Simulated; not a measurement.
A (001) slab of GaSb (P6_3mc (No. 186)), 8 planes, outer planes Ga (top) and Sb (bottom), with 8 atoms (Ga4Sb4) in a surface cell of A = 16.613 Å², as cut from the bulk:

```xyz
8
Lattice="4.3798 0.0000 0.0000 -2.1899 3.7930 0.0000 0.0000 0.0000 26.7322" Properties=species:S:1:pos:R:3 pbc="T T T"
Sb    0.0000    2.5287    7.5000
Ga    2.1899    1.2643    8.4079
Sb    2.1899    1.2643   11.1081
Ga    0.0000    2.5287   12.0160
Sb    0.0000    2.5287   14.7162
Ga    2.1899    1.2643   15.6241
Sb    2.1899    1.2643   18.3243
Ga    0.0000    2.5287   19.2322
```

All numbers below come from DFT PBE, scalar-relativistic, plane waves, PAW. Settings: cutoff 420 eV, Γ-centred mesh 9×9×1 on the computed 8-atom cell, Gaussian smearing of 0.10 eV; no spin polarisation. A dipole correction removes the field between periodic images along c.

Against the same 8 atoms in the bulk, the slab as cut lies 1.695 eV higher and the relaxed slab 1.663 eV higher.

**Question.** Work out the surface energy before and after relaxation.

**Answer.** The slab has two faces, so γ = (E_slab − N·E_bulk)/(2A), the mean of both. As cut: 1.695/(2 × 16.613) = 0.0510 eV/Å², and 1 eV/Å² = 16.02 J/m², so γ = 0.82 J/m². Relaxed: 1.663/(2 × 16.613) = 0.0501 eV/Å² = 0.80 J/m². Relaxation recovers 1.9 % of the cost of cutting.

**Question.** What is the ideal work of this cut, per area?

**Answer.** Griffith's ideal work is 2γ: 1.63 J/m² if the new faces stay rigid, 1.60 J/m² if they relax. Other cuts parallel to this plane can cost less. One thickness was run, 8 planes, so γ can still shift with it.

The reference crystal is the wurtzite form of GaSb, which isn't its usual structure.

The cost of this cut is almost entirely electronic: relaxation lowers γ only from 0.82 to 0.80 J/m². The cut passes between bilayers and severs the single axial Ga–Sb bond per surface cell, leaving the more numerous bonds within each bilayer intact, so bond counting favours it over a cut through a bilayer. The faces left behind are polar, with partly filled dangling bonds. Charge probably moves from the Ga to the Sb face, since the Sb dangling states lie lower.

Surface Ga tends towards planar bonding and Sb towards a pyramidal form with a lone pair, but in so small a cell the fixed lateral spacing hinders Ga from sinking into its plane. Vacancies, adatoms or Sb clusters, by which polar III–V surfaces commonly compensate their charge, are also excluded. The small relaxation gain therefore doesn't show that these faces would resist reconstruction, and the mean γ can't tell which of them is the costlier.

Wall time of the runs, where recorded: PBE single point (2 runs, 4 to 8 atoms), 12 to 63 s each on one thread of Intel Xeon at 2.7 GHz; PBE cell relaxation (4 atoms), 2 min on one thread of Intel Xeon Platinum 8488C (Sapphire Rapids); PBE relaxation (8 atoms), 4.3 min on one thread of Intel Xeon at 2.7 GHz. Launch command: `dft run input.yaml --threads 1 --pin off --max-ram 2560MiB --backend cpu --events-out ev --progress --plain --runs-dir out`. This isn't a like-for-like benchmark. The hosts were shared, and the program was a development build.
